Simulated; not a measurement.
A plane-wave DFT run (scalar-relativistic PAW potentials unless the input names others): input and command.

```yaml
crystal:
  lattice:
    - [2.6621497766, 0.0, 0.0]
    - [-1.3310748883, 2.3054893352, 0.0]
    - [0.0, 0.0, 4.4234662687]
  atoms:
    - { symbol: Ru, position: [0.3333333333, 0.6666666667, 0.25] }
    - { symbol: Ru, position: [0.6666666667, 0.3333333333, 0.75] }
basis:
  ecutwfc: 650.0
kpoints:
  mp_grid: { grid: [24, 24, 12] }
hamiltonian:
  xc: pbesol
scf:
  occupations: { method: fixed }
  max_iter: 75
output:
  forces: true
  eigenvalues: true
  stress: true
```

```bash
dft run input.yaml --threads 1 --pin off --max-ram 2560MiB --backend cpu --events-out ev --progress --plain --runs-dir out
```

Abridged log:
```
Pseudopotentials: kind: paw
Pseudopotential: Ru, paw, valence charge 16, recommended cutoff 420 eV (normal)
Functional definition: PBEsol
Crystal: 2 atoms, lattice volume = 27.149 Å³
Basis set: ecut = 650 eV, 1039 PW (Γ), exchange–correlation on 48×48×80 points (8 copies of the dense FFT grid, shifted against one another)
Bands: 20, of which v1, the nominal top of the filled ones, is band 16 counted from 1 (15 counted from 0)
Symmetry: 24 space group operations
Space group: P63/mmc (ITA 194), of the structure as read, at distance tolerance 3.0e-5 Å
k-points: 427 of 6912
Initial density: superposition of atomic densities (neutral atoms: chi_scale 0, normalization atom), corrected by the library's trained network
Initial wavefunctions: pseudopotential atomic-orbital guess
Functional: x = pbesol(κ = 0.804, μ = 0.12345679), c = pbesol(β = 0.046)
SCF iter   1: F=—  HF=-11632.091596 eV  |F-HF|=—  |Δ(HF+E_count)|=         —  Δρ=1.29e-2  dr2=1.95e-2  ethr=1.77e-3  ⟨swp⟩=4.0  Hψ=36552  notcnv=0  defer=789
SCF iter   2: F=—  HF=-11632.086627 eV  |F-HF|=—  |Δ(HF+E_count)|=   4.97e-3  Δρ=5.12e-3  dr2=1.81e-3  ethr=6.09e-5  ⟨swp⟩=2.0  Hψ=19635  notcnv=0  defer=851
SCF iter   3: F=—  HF=-11632.086475 eV  |F-HF|=—  |Δ(HF+E_count)|=   1.52e-4  Δρ=2.27e-3  dr2=3.02e-4  ethr=5.65e-6  ⟨swp⟩=2.0  Hψ=12675  notcnv=0  defer=852
SCF iter   4: F=—  HF=-11632.086517 eV  |F-HF|=—  |Δ(HF+E_count)|=   4.17e-5  Δρ=1.60e-4  dr2=1.59e-6  ethr=9.42e-7  ⟨swp⟩=1.8  Hψ=14137  notcnv=0  defer=202
SCF iter   5: F=—  HF=-11632.086516 eV  |F-HF|=—  |Δ(HF+E_count)|=   2.78e-7  Δρ=4.11e-5  dr2=9.46e-8  ethr=4.97e-9  ⟨swp⟩=2.1  Hψ=15101  notcnv=0
SCF iter   6: F=-11632.086516 eV  HF=-11632.086516 eV  |F-HF|=3.84e-10  |Δ(HF+E_count)|=   4.67e-8  Δρ=3.40e-6  dr2=8.26e-10  ethr=2.96e-10  ⟨swp⟩=4.6  Hψ=40004  notcnv=0
SCF 1 converged in 6 iterations: F = -11632.086516 eV  dr2 = 8.26e-10
SCF converged after 6 iterations
Free energy (F): -11632.086516 eV
Harris-Foulkes:  -11632.086516 eV  (|F-HF|=3.84e-10)
Internal energy: -11632.086516 eV  (E = F + TS)
E sigma→0 (E₀):  -11632.086516 eV
Fermi energy:    25.120457 eV
--- Forces (eV/Å), atoms counted from 1 ---
  atom   1  Ru     0.00000000     0.00000000     0.00000000
  atom   2  Ru     0.00000000     0.00000000     0.00000000
--- Stress (GPa, compression-positive) ---
        5.718671       0.000000       0.000000
        0.000000       5.718671       0.000000
        0.000000       0.000000      -6.458237
  P = ⅓ Tr σ = 1.6597 GPa (16.597 kbar)
```

What should be changed?

The fault is fixed occupations on a metal: they fill the same number of bands at every k-point, while the true filling differs from point to point (scf.occupations: {"method": "gaussian", "width": 0.15} → {"method": "fixed"}, the first being the value of the sound run). Setting it back cures it. The log, from which this was withheld above, says: «WARN: a fill by count may have filled part of one level: at k-index 2 the highest filled band, 22.659321 eV, and the lowest empty band, 22.659321 eV, stand 0.000e0 eV apart, within the solve's uncertainty, 3.162e-4 eV. If they are one level, whatever splits it, however little, can move the result. A smearing (`scf.occupations.method` with a `width`) well over the split that the run's distortions make …» The run converged all the same, with an energy at zero smearing 421 meV/atom above the reference's, pressure 1.66 GPa, largest force 0.000 eV/Å, no gap on the mesh, so convergence alone doesn't show that an input is right. A reference run from the same start on usual settings converged with pressure -5.93 GPa, largest force 0.000 eV/Å, no gap on the mesh.

The run took 6.2 s on 1 thread of AMD EPYC 9R45 96-Core Processor (Zen 5) (shared host), peak memory 0.63 GiB.